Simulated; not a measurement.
## O interstitial in HfS$_{3}$

Method: DFT PBEsol, scalar-relativistic, plane waves, PAW. Settings: 420 eV cutoff, 2×2×2 k-mesh, shifted by half a step, Gaussian smearing of 0.01 eV, collinear spin in charge -1 alone.

Host crystal, relaxed:

```yaml
crystal:
  lattice:
    - [5.03894, 0.00000, 0.01776]
    - [0.00000, 3.56800, 0.00000]
    - [-1.15211, 0.00000, 9.00592]
  atoms:
    - { symbol: Hf, position: [0.28388, 0.75000, 0.65263] }
    - { symbol: Hf, position: [0.71612, 0.25000, 0.34737] }
    - { symbol: S, position: [0.88567, 0.75000, 0.17656] }
    - { symbol: S, position: [0.11433, 0.25000, 0.82344] }
    - { symbol: S, position: [0.23816, 0.25000, 0.44667] }
    - { symbol: S, position: [0.76184, 0.75000, 0.55333] }
    - { symbol: S, position: [0.52946, 0.25000, 0.82375] }
    - { symbol: S, position: [0.47054, 0.75000, 0.17625] }
```

Supercell of 32 atoms, rows in host cell vectors: 1 -2 0; 1 2 0; 0 0 1. Atoms relax at the host's cell from a start displaced at random by 0.06 Å near the defect, so other minima may exist. The cell is small, so energies carry finite-size errors of tenths of an eV. The host's Kohn–Sham gap is 0.89 eV. Atoms are taken from and returned to the elements' standard states. Charged cells are corrected for image charges with the computed static dielectric tensor (mean 10.9) and aligned with the host's potential at far atoms (alignment terms reach 0.73 eV; the program doubts the alignment in some charges, where it is up to 0.27 eV). No band-filling term is added, and the Fermi level counts from the host's valence band top.

Spin-orbit coupling is left out, which matters for the bands and energies of heavy elements. Starting moments were lost in some runs.

Defect: O interstitial set at (0.125, 0.750, 0.975) of the host cell. In charges 0, -1, -2 some atom moved by up to 1.9 Å, so the relaxed defect can differ in kind from the start. Before relaxation its nearest neighbours are 2 S at 2.25 Å, 1 S at 2.31 Å, 1 S at 2.36 Å.

```json
{"charge": "0", "E_f at the valence band top (eV)": "-0.28", "over the neutral state (eV)": "0.00", "moment (μB)": "0.00", "largest move (Å)": "1.88", "atoms near the site": "1 S at 1.49 Å, 1 S at 2.61 Å, 2 S at 2.91 Å"}
{"charge": "-1", "E_f at the valence band top (eV)": "0.45", "over the neutral state (eV)": "0.72", "moment (μB)": "0.00", "largest move (Å)": "1.88", "atoms near the site": "1 S at 1.49 Å, 1 S at 2.61 Å, 2 S at 2.90 Å"}
{"charge": "-2", "E_f at the valence band top (eV)": "1.42", "over the neutral state (eV)": "1.70", "moment (μB)": "0.00", "largest move (Å)": "1.89", "atoms near the site": "1 S at 1.49 Å, 1 S at 2.58 Å, 1 S at 2.91 Å, 1 S at 2.92 Å"}
```

Among the charges computed the stable one is 0 at the valence band top, changing to -1 at 0.72 eV. In charge -2 the extra carrier would gain by moving to a band edge of the host, so it isn't bound in the gap. In charge -1, -2 the cell has partly filled bands: a level of the defect may be part filled, the carrier may sit in the host's bands, or levels may cross between the k points, so transitions that involve it are doubtful. Without the alignment that the program doubts, the level (0/-1) would lie at 0.99 eV, outside the gap, so these runs don't decide whether the defect changes charge there. Without the alignment that the program doubts, the level (-1/-2) would lie at 0.70 eV, inside the gap, so these runs don't decide whether the defect changes charge there. Other sites of the defect weren't tried.

Cost: 7 of the runs behind this (inputs of 2 to 33 atoms) needed 4.3 s to 7.7 min of wall time each (median 17 s), on 1 to 8 threads of AMD EPYC 9R45 (Zen 5) or Intel Xeon Platinum 8259CL (Skylake/Cascade Lake), where recorded. Of these: PBEsol single point (32 atoms), 6.9 s on 4 threads; PBEsol relaxation (3 runs, 33 atoms), 1.8 to 7.7 min each on 4 threads. Launch command of the longest: `dft run input.yaml --threads 4 --pin off --max-ram 10240MiB --backend cpu --events-out ev --progress --plain --runs-dir out`. This isn't a like-for-like benchmark. Some machines were shared, so the times are rough. The program was a development build.
